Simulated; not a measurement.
Below is a relaxed structure of TePt. The cell was found from a structure generator's guess, not taken from experiment.

All numbers below come from DFT PBE, scalar-relativistic, plane waves, PAW. Cutoff 420 eV, Γ-centred mesh, Gaussian smearing, no spin polarisation.

```xyz
2
Lattice="2.9669 0.0000 0.0000 0.0000 2.9669 0.0000 0.0000 0.0000 5.2719" Properties=species:S:1:pos:R:3 pbc="T T T"
Te    1.4835    1.4835    0.0000
Pt    1.4835    1.4835    2.6359
```

Energies over the elements count from the elements' standard structures at the same level, with no fitted energy shifts.

(1) What space group does it have?

(2) What is its formation energy per atom?

(3) Is it a metal?

Results:

(1) P4/mmm (No. 123). Conventional cell: a = 2.967 Å, c = 5.272 Å. Around Te lie 2 Pt at 2.64 Å and 4 Te at 2.97 Å; around Pt lie 2 Te at 2.64 Å and 4 Pt at 2.97 Å.

(2) +0.25 eV/atom. The separate elements lie lower, so it is unstable against them.

(3) Yes, bands cross the Fermi level on the 18×18×12 mesh.

The last run used an 18×18×12 mesh (in the run's order of axes) for its 2-atom cell and Gaussian smearing of 0.10 eV. Spin–orbit coupling, which can matter for Pt and Te, is left out. The reference form of Te is held partly by dispersion forces, which this level lacks. Symmetry constrained the relaxation, so the result can be a saddle point. Another cell of TePt relaxed alike, in R-3m (a cell as deposited in COD), lies 0.58 eV/atom lower, so this cell isn't the stable form at this level.

Wall-clock times, where recorded: PBE single point (2 atoms), 1.7 s; PBE cell relaxation (3 runs, 2 to 4 atoms), 13 s to 3.5 min each. They ran on one thread of Arm Neoverse V1. Launch command: `dft run input.yaml --threads 1 --pin off --max-ram 2560MiB --backend cpu --events-out ev --progress --plain --runs-dir out`. The times give a sense of scale, and aren't a controlled comparison. The hosts were shared with other jobs. The program was a development build.
